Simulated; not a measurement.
## NbRh: band structure with RPBE

NbRh:

```
Rh Nb
1.0
     2.84200    0.00000    0.00000
     0.00000    2.84200    0.00000
     0.00000    0.00000    3.80900
Rh Nb
1 1
Direct
  0.50000 0.50000 0.50000
  0.00000 0.00000 0.00000
```

```json
{
  "Program": "unnamed code",
  "Task": "band structure",
  "Functional": "RPBE",
  "Potentials or basis": "built-in PAW",
  "Cutoff": "420 eV (not typed: the program's choice for these potentials)",
  "k mesh": "9 × 9 × 7",
  "Occupations": "fermi-dirac, width 0.05 eV",
  "Spin": "no spin polarisation",
  "Path": "[[\"G\", \"X\", \"M\", \"G\", \"Z\", \"R\", \"A\", \"Z\"], [\"X\", \"R\"], [\"M\", \"A\"]]",
  "Points for each segment of the path": "14"
}
```

```yaml
Pressure: 11.0 GPa
Band_gap_on_the_k_mesh: none (metal or under the smearing width)
```

Stress tensor (GPa, compression positive):
```
 9.74  0.00  0.00
 0.00  9.74  0.00
 0.00  0.00 13.47
```

Levels at the corners of the path, in eV from the Fermi level:
```csv
point,band 11,band 12,band 13,band 14,band 15,band 16,band 17,band 18,band 19,band 20
Γ,-5.01,-2.26,-2.26,-0.93,-0.70,1.21,4.16,4.16,4.41,4.52
X,-3.08,-2.94,-1.82,-1.58,-1.44,-1.30,1.27,2.61,2.82,7.21
M,-4.91,-4.91,0.55,1.40,3.41,3.41,3.70,3.70,3.86,5.99
Γ,-5.01,-2.26,-2.26,-0.93,-0.70,1.21,4.16,4.16,4.41,4.52
Z,-4.09,-2.46,-1.53,-1.53,-1.45,-0.54,1.35,1.94,1.94,4.05
R,-2.54,-2.39,-2.38,-0.40,1.03,1.10,1.64,3.21,4.14,4.27
A,-3.17,-3.17,-1.91,-1.91,-1.29,0.55,2.77,6.01,8.72,10.37
Z,-4.09,-2.46,-1.53,-1.53,-1.45,-0.54,1.35,1.94,1.94,4.05
X,-3.08,-2.94,-1.82,-1.58,-1.44,-1.30,1.27,2.61,2.82,7.21
R,-2.54,-2.39,-2.38,-0.40,1.03,1.10,1.64,3.21,4.14,4.27
M,-4.91,-4.91,0.55,1.40,3.41,3.41,3.70,3.70,3.86,5.99
A,-3.17,-3.17,-1.91,-1.91,-1.29,0.55,2.77,6.01,8.72,10.37
```

Run time: 1.9 s on 2 threads of Arm Neoverse V2, on a shared host, peak memory 0.31 GiB.

Caveat: the PAW data sets come from PBE, with cores solved anew for the run's functional, which leaves a small shift of forces and pressure.
